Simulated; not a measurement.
**Density of states of ZrIr**

```
CELL_PARAMETERS angstrom
3.31800 0.00000 0.00000
0.00000 3.31800 0.00000
0.00000 0.00000 3.31800
ATOMIC_POSITIONS crystal
Zr 0.50000 0.50000 0.50000
Ir 0.00000 0.00000 0.00000
```

The conventional cell has a = 3.318 Å, b = 3.318 Å, c = 3.318 Å, α = 90.00°, β = 90.00°, γ = 90.00°. Around Zr (atom 1) lie 8 Ir at 2.87 Å. Around Ir (atom 2) lie 8 Zr at 2.87 Å.

The cell is COD entry 1523583, as deposited and not checked against the literature; nothing was relaxed.

Spin polarisation is left out, and whether a magnetic state lies lower isn't shown here.

No spin–orbit coupling, which matters for the heavy atoms here.

The calculation used DFT, PBE, all-electron LAPW, scalar-relativistic.

Numerical set-up: a Γ-centred 12×12×12 k mesh, Fermi–Dirac smearing of 0.03 eV, basis error target 0.5 meV/atom, no spin polarisation.

States per eV and cell, averaged over 0.4 eV, from -8.2 to 5.6 eV, with energies (bin centres) from the Fermi level; empty bins are left out. The partial columns, the largest 3 alone, are projections on Löwdin-orthogonalised atomic shells (those that the program's projection atoms carry: the occupied ones and, for some elements, an empty d or f shell; other empty shells have no column), summed over atoms of an element. Weights on diffuse s and p shells depend on that basis and aren't pure angular character.

| E (eV) | total | Ir 5d | Zr 4d | Ir 6s |
| --- | --- | --- | --- | --- |
| -8.1 | 0.02 | 0.00 | 0.00 | 0.01 |
| -7.7 | 0.09 | 0.00 | 0.00 | 0.04 |
| -7.3 | 0.14 | 0.00 | 0.00 | 0.06 |
| -6.9 | 0.20 | 0.00 | 0.01 | 0.08 |
| -6.5 | 0.27 | 0.01 | 0.01 | 0.11 |
| -6.1 | 0.39 | 0.03 | 0.03 | 0.16 |
| -5.7 | 1.13 | 0.25 | 0.30 | 0.37 |
| -5.3 | 1.52 | 0.43 | 0.42 | 0.49 |
| -4.9 | 1.71 | 0.85 | 0.52 | 0.20 |
| -4.5 | 2.88 | 1.79 | 0.76 | 0.08 |
| -4.1 | 2.45 | 1.59 | 0.59 | 0.04 |
| -3.7 | 4.16 | 3.07 | 0.92 | 0.05 |
| -3.3 | 3.35 | 2.53 | 0.69 | 0.06 |
| -2.9 | 3.62 | 2.78 | 0.59 | 0.12 |
| -2.5 | 3.58 | 2.68 | 0.59 | 0.12 |
| -2.1 | 2.56 | 1.73 | 0.52 | 0.07 |
| -1.7 | 0.97 | 0.40 | 0.33 | 0.04 |
| -1.3 | 0.54 | 0.24 | 0.15 | 0.03 |
| -0.9 | 0.41 | 0.16 | 0.16 | 0.02 |
| -0.5 | 1.09 | 0.67 | 0.31 | 0.06 |
| -0.1 | 2.07 | 1.00 | 0.79 | 0.10 |
| 0.3 | 2.32 | 0.78 | 1.19 | 0.05 |
| 0.7 | 2.82 | 0.77 | 1.80 | 0.05 |
| 1.1 | 2.76 | 0.60 | 1.85 | 0.08 |
| 1.5 | 2.85 | 0.55 | 2.00 | 0.10 |
| 1.9 | 1.57 | 0.22 | 1.24 | 0.03 |
| 2.3 | 1.01 | 0.14 | 0.78 | 0.02 |
| 2.7 | 0.84 | 0.12 | 0.63 | 0.02 |
| 3.1 | 1.38 | 0.19 | 1.08 | 0.03 |
| 3.5 | 2.39 | 0.34 | 1.85 | 0.07 |
| 3.9 | 2.05 | 0.31 | 1.60 | 0.03 |
| 4.3 | 0.86 | 0.11 | 0.59 | 0.04 |
| 4.7 | 0.86 | 0.05 | 0.39 | 0.09 |
| 5.1 | 1.25 | 0.05 | 0.47 | 0.13 |
| 5.5 | 0.94 | 0.05 | 0.27 | 0.12 |

Question: Where is the centre of the filled Ir 5d states between -14 eV and the top of the filled states?

Answer: -3.16 eV from the Fermi level.

Run time: the run behind this (2 atoms in its input) took 83 s (wall time) on one thread (processor not recorded). The program was a development build.
